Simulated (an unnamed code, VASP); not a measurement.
**BN in VASP and in the unnamed code**

```
B N
1.0
     2.50094    0.00000    0.00000
    -1.25047    2.16588    0.00000
     0.00000    0.00000    6.87214
B N
2 2
Direct
  0.33333 0.66667 0.25000
  0.66667 0.33333 0.75000
  0.33333 0.66667 0.75000
  0.66667 0.33333 0.25000
```

Alike in both runs: functional r2SCAN; k mesh 12 × 12 × 4; occupations gaussian, width 0.02 eV; no spin polarisation.

The unnamed code relaxed the structure, and its values are those at the end. VASP's run is a single point on that final structure, the one shown.

|  | VASP | unnamed code |
| --- | --- | --- |
| version | VASP 6.6.1 | unnamed code |
| potentials or method | VASP PAW PBE potentials, release 64 (B, N) | scalar-relativistic, plane waves, PAW |
| plane-wave cutoff (eV) | 520 | 500 |
| valence electrons in the cell | 16 | 16 |

The unnamed code gave:

| Property | Result |
| --- | --- |
| gap on the k mesh at the Fermi level (eV) | 4.89 |
| least direct gap on the mesh (eV) | 5.31 |
| pressure (GPa) | 0.0 |

Problem. What did VASP give for the same quantities?

Solution. gap on the k mesh at the Fermi level (eV): 4.93; least direct gap on the mesh (eV): 5.37; pressure (GPa): 0.4.

With one functional, cell and mesh, what is left measures potentials, basis and numerics.

Caveats: the PAW data sets were made with another functional, which shifts forces and pressure a little (VASP). A k mesh can miss the band edges. r2SCAN opens gaps a little over a GGA but as a rule still falls short of measured ones.

Time and hardware:

|  | VASP | unnamed code |
| --- | --- | --- |
| wall time | not given | 11 s |
| run on | 1 core | 2 threads |
| processor | Intel Xeon Platinum 8488C (Sapphire Rapids) | Arm Neoverse V1 |
| launch command | `mpirun -np 1 vasp_std > vasp.out` | `dft run input.yaml --threads 2 --pin off --max-ram 5120MiB --backend cpu --events-out ev --progress --plain --runs-dir out` |

Each time is that of a single run on a shared host, so it is rough. The unnamed code's time covers its whole relaxation, of 5 steps. The unnamed code was a development build.
